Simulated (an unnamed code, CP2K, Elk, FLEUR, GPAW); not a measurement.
## Pd: energy against volume and a worked fit

Symmetry: Fm-3m, No. 225, cubic system. Conventional cell: a = 3.893 Å, b = 3.893 Å, c = 3.893 Å, α = 90.00°, β = 90.00°, γ = 90.00°. Pd (site symmetry m-3m) is surrounded by 12 Pd at 2.75 Å.

The cell was scaled at fixed shape and fractions and run with CP2K, POTENTIAL_UZH Pd GTH-PBE-q18; TZVP-MOLOPT-PBE-GTH basis; PBE, k mesh 12 × 12 × 12 on the cell of 1 atom, fermi-dirac occupations of 0.05 eV, no spin polarisation, no spin-orbit coupling. Energies are those that the program minimises, any entropy of the smearing included. For a metal such a mesh isn't converged to the digits shown.

```csv
V (Å³/atom),energy over the lowest row (meV/atom)
13.8650,108.56
14.1600,?
14.4550,39.00
14.7500,18.37
15.0450,5.68
15.3400,0.00
15.6350,0.50
```

Fit the third-order Birch-Murnaghan form, give V0, B0 and B′, and predict the energy left open.

With y = (V0/V)^(2/3), E = E0 + (9 V0 B0/16) [(y - 1)³ B′ + (y - 1)² (6 - 4y)]. Least squares through the rows shown give V0 = 15.4608 Å³/atom, E0 = -0.50 meV, B0 = 166.6 GPa (1 eV/Å³ = 160.218 GPa) and B′ = 5.66, with a largest miss of 0.01 meV. At V = 14.1600 the form with these constants gives 68.65 meV; the run gave 68.66 meV an atom. Other set-ups at this level, from all their volumes (Å³/atom, GPa): unnamed code, unnamed-code PAW (earlier soft set): V0 15.310, B0 167.8; Elk, all-electron APW+lo, large basis: V0 15.301, B0 167.7; FLEUR, all-electron, FLAPW: V0 15.307, B0 168.2; GPAW, GPAW PAW data sets (gpaw-data 1.2.1): V0 15.309, B0 167.7. Measured volume: 14.72 Å³/atom at 293.15 K (arxiv:2204.14071), so the fit lies +5.0 % from it. The runs are for a static lattice.

The energy rises more steeply on compression than on expansion, as expected when Pauli repulsion and the kinetic energy of the overlapping shells outgrow the cohesion from the nearly full 4d band and its hybridisation with 5s and 5p states. The close prediction of the omitted energy shows that the curve is smooth, not that its minimum is accurate.

The equilibrium volume is clearly too large. Most of the excess is shared by the all-electron results and so belongs to PBE, which typically underbinds late 4d metals. Removing thermal and zero-point expansion from the measured volume would widen the gap. The smaller remaining offset is particular to this set-up, probably from its pseudopotential or local basis.

The near agreement in bulk modulus is partly deceptive, because each value refers to its own equilibrium volume. With B′ = 5.66, the present curve would be noticeably stiffer than the others if compressed to their volumes, much as expected if the whole curve were shifted to larger volume.

Wall times, where recorded: PBE equation of state in the unnamed code, 7.1 s on one thread. The hosts were shared, so the times are rough. The unnamed code was a development build.
